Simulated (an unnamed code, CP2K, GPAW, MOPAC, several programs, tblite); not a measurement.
## What each method gives for SnF₄ (I4/mmm)

A 5-atom cell of SnF₄ started from a crystallographic database, relaxed with r2SCAN+rVV10 in the unnamed code, was computed with several methods. It is tetragonal, I4/mmm (No. 139); conventional cell a = 4.062 Å, c = 7.670 Å, 12.66 Å³ an atom. Sn is surrounded by 6 F at 1.89–2.03 Å; F is surrounded by 1 Sn at 1.89 Å; F is surrounded by 2 Sn at 2.03 Å. No spin polarisation and no zero-point or thermal motion.

```cif
data_structure
_symmetry_space_group_name_H-M 'I4/mmm'
_symmetry_Int_Tables_number 139
_cell_length_a 4.0623
_cell_length_b 4.0623
_cell_length_c 7.6703
_cell_angle_alpha 90.000
_cell_angle_beta 90.000
_cell_angle_gamma 90.000
_cell_volume 126.58
loop_
_atom_site_label
_atom_site_type_symbol
_atom_site_symmetry_multiplicity
_atom_site_Wyckoff_symbol
_atom_site_fract_x
_atom_site_fract_y
_atom_site_fract_z
_atom_site_occupancy
Sn1 Sn 2 a 0.00000 0.00000 0.00000 1
F1 F 4 e 0.00000 0.00000 0.24625 1
F2 F 4 c 0.00000 0.50000 0.00000 1
```

Gaps and times are for a single point on this cell; volume and bulk modulus come from each method's own relaxation or energy curve at fixed shape, which is too stiff where a cell has free coordinates or axes. Times are rough, from shared hosts (AMD EPYC 9R45 96-Core Processor), and each method has its own mesh and cell size. A double dagger marks a value from a curve with shape and coordinates held. PM6 (MOPAC), PM7 (MOPAC), GFN1-xTB (tblite), GFN2-xTB (tblite) treat a cluster of cells at its zone centre, which samples few k points: where these miss a band edge, the gap comes out too large for that reason alone. Gaps from k meshes are read at a limited set of points (mesh, symmetry points, PBE's band edges), so each method's own least gap may be somewhat smaller. xTB and the PM methods were fitted mostly to molecules, and can miss a solid's gap by electronvolts. Minimal bases can be far off for gaps. Curves at held shape can't give the bulk modulus of a layered or molecular crystal, so none is listed. GLLB-SC's gap includes the derivative discontinuity. d marks a direct gap, i an indirect one (no mark: not told apart), a dash a value that wasn't computed or didn't pass its checks.

```json
{"method": "light PBE (260 eV, its own mesh)", "kind": "light plane-wave", "gap (eV)": "3.39 i", "own volume (Å³/atom)": "–", "bulk modulus (GPa)": "–", "atoms computed": "5", "processor time": "0.67 s"}
{"method": "GFN1-xTB (tblite)", "kind": "tight binding", "gap (eV)": "1.58", "own volume (Å³/atom)": "12.80‡", "bulk modulus (GPa)": "–", "atoms computed": "80", "processor time": "–"}
{"method": "PBE", "kind": "semilocal", "gap (eV)": "3.47 i", "own volume (Å³/atom)": "–", "bulk modulus (GPa)": "–", "atoms computed": "5", "processor time": "2.5 s"}
{"method": "PM6 (MOPAC)", "kind": "semi-empirical", "gap (eV)": "10.20", "own volume (Å³/atom)": "–", "bulk modulus (GPa)": "–", "atoms computed": "80", "processor time": "–"}
{"method": "PM7 (MOPAC)", "kind": "semi-empirical", "gap (eV)": "9.24", "own volume (Å³/atom)": "–", "bulk modulus (GPa)": "–", "atoms computed": "80", "processor time": "–"}
{"method": "r2SCAN", "kind": "semilocal", "gap (eV)": "4.22 i", "own volume (Å³/atom)": "–", "bulk modulus (GPa)": "–", "atoms computed": "5", "processor time": "6.6 s"}
{"method": "GFN2-xTB (tblite)", "kind": "tight binding", "gap (eV)": "2.87", "own volume (Å³/atom)": "–", "bulk modulus (GPa)": "–", "atoms computed": "80", "processor time": "–"}
{"method": "GLLB-SC (GPAW)", "kind": "model potential", "gap (eV)": "7.00", "own volume (Å³/atom)": "–", "bulk modulus (GPa)": "–", "atoms computed": "5", "processor time": "–"}
{"method": "PBE/SZV (CP2K)", "kind": "small basis", "gap (eV)": "2.59 i", "own volume (Å³/atom)": "–", "bulk modulus (GPa)": "–", "atoms computed": "5", "processor time": "–"}
{"method": "PBE/DZVP (CP2K)", "kind": "small basis", "gap (eV)": "3.20 i", "own volume (Å³/atom)": "13.71‡", "bulk modulus (GPa)": "–", "atoms computed": "5", "processor time": "–"}
```

Against r2SCAN (4.22 eV) the nearest gap at the points sampled is that of PBE (-0.76 eV) and the farthest that of PM6 (MOPAC) (+5.97 eV). r2SCAN is only a yardstick of convenience: semilocal gaps usually lie below measured ones, which GLLB-SC and hybrids aim to mend.

The runs are scalar-relativistic, without spin-orbit coupling.
